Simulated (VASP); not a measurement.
**Cu3Pd under changes of volume**

One of the cells (12.433 Å³/atom); the others are scaled copies at fixed shape and fractional positions:

```
Pd Cu
1.0
     3.67748    0.00000    0.00000
     0.00000    3.67748    0.00000
     0.00000    0.00000    3.67748
Pd Cu
1 3
Direct
  0.00000 0.00000 0.00000
  0.50000 0.50000 0.00000
  0.50000 0.00000 0.50000
  0.00000 0.50000 0.50000
```

```yaml
Program: VASP 6.6.1
Functional: r2SCAN
Potentials_or_basis: VASP PAW PBE potentials, release 64 (Pd, Cu)
Cutoff: 520 eV
k_mesh: 6 × 6 × 6
Occupations: fermi-dirac, width 0.05 eV
Spin: no spin polarisation
```

```csv
volume (Å³/atom),energy over the lowest point (meV/atom),pressure (GPa)
11.936,11.29,7.5
12.185,2.75,3.5
12.433,0.00,0.0
12.682,?,?
12.931,9.26,-5.8
```

Task: What does the run at 12.682 Å³/atom give?

Result: Energy over the lowest point 2.37 meV/atom; pressure -3.1 GPa.

Worked out: A Birch-Murnaghan fit of order 2 (a polynomial in V^(-2/3)) to the other rows has its minimum at 12.44 Å³/atom with B0 = V·E''(V) = 165 GPa. It gives 2.29 meV/atom at 12.682 Å³/atom, against the run's 2.37, and -dE/dV = -3.0 GPa, against -3.1.

Energies are extrapolated to zero smearing.

Caveats: the PAW data sets were made with another functional, which shifts forces and pressure a little.

Run times: 5 timed runs behind this (r2SCAN equation of state; inputs of 4 atoms) took 37 to 38 s of wall time each (median 38 s), on 2 MPI ranks of Intel Xeon Platinum 8488C (Sapphire Rapids). Launch command: `mpirun -np 2 vasp_std > vasp.out`. The hosts were shared, so the times are rough.
